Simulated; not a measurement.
**Ca: one input, then a changed one**

The cell is a measured one (Crystallography Open Database entry 9011034); the temperature and pressure of the measurement aren't taken into account, and nothing was relaxed. It was measured hot, at 740 K.

First run: DFT, PBEsol, PAW with the program's default frozen-core files, scalar-relativistic.

Command: `dft run input.yaml --threads 1 --pin off --max-ram 2048MiB --backend cpu --events-out ev --progress --plain --runs-dir out` The run took 2.6 s on 1 thread of Arm Neoverse V1, on a shared host, peak memory 0.29 GiB.

```yaml
crystal:
  lattice:
    - [-2.24, 2.24, 2.24]
    - [2.24, -2.24, 2.24]
    - [2.24, 2.24, -2.24]
  atoms:
    - { symbol: Ca, position: [0.0, 0.0, 0.0] }
kpoints:
  mp_grid: { grid: [10, 10, 10] }
  band_path:
    path:
      - [0.0, 0.0, 0.0]
      - [0.5, -0.5, 0.5]
      - [0.0, 0.0, 0.5]
      - [0.0, 0.0, 0.0]
      - [0.25, 0.25, 0.25]
      - [0.5, -0.5, 0.5]
      - [0.25, 0.25, 0.25]
      - [0.0, 0.0, 0.5]
    npoints: 5
scf:
  occupations: { method: fermi_dirac, width: 0.05 }
hamiltonian:
  xc: pbesol
  pseudopotentials: { kind: paw }
output:
  forces: true
  stress: true
  eigenvalues: true
  efg: { contact_densities: true }
```

Result: converged; pressure -1.54 GPa; no gap on the k mesh; 6 SCF iterations.

The input is then changed:

```diff
@@ -21,6 +21,7 @@
 scf:
   occupations: { method: fermi_dirac, width: 0.05 }
+  initial_density: { chi_scale: 0.3 }
 hamiltonian:
-  xc: pbesol
+  xc: rpbe
   pseudopotentials: { kind: paw }
 output:
@@ -29,3 +30,9 @@
   eigenvalues: true
   efg: { contact_densities: true }
+  write_density: true
+  write_potential: true
+  elf: true
+  volumetric_format: npy
+basis:
+  ecutwfc: "300 eV"
```

(1) What does the second run give?

## Answers

(1) It converged; pressure -0.17 GPa; no gap on the k mesh; 6 SCF iterations.
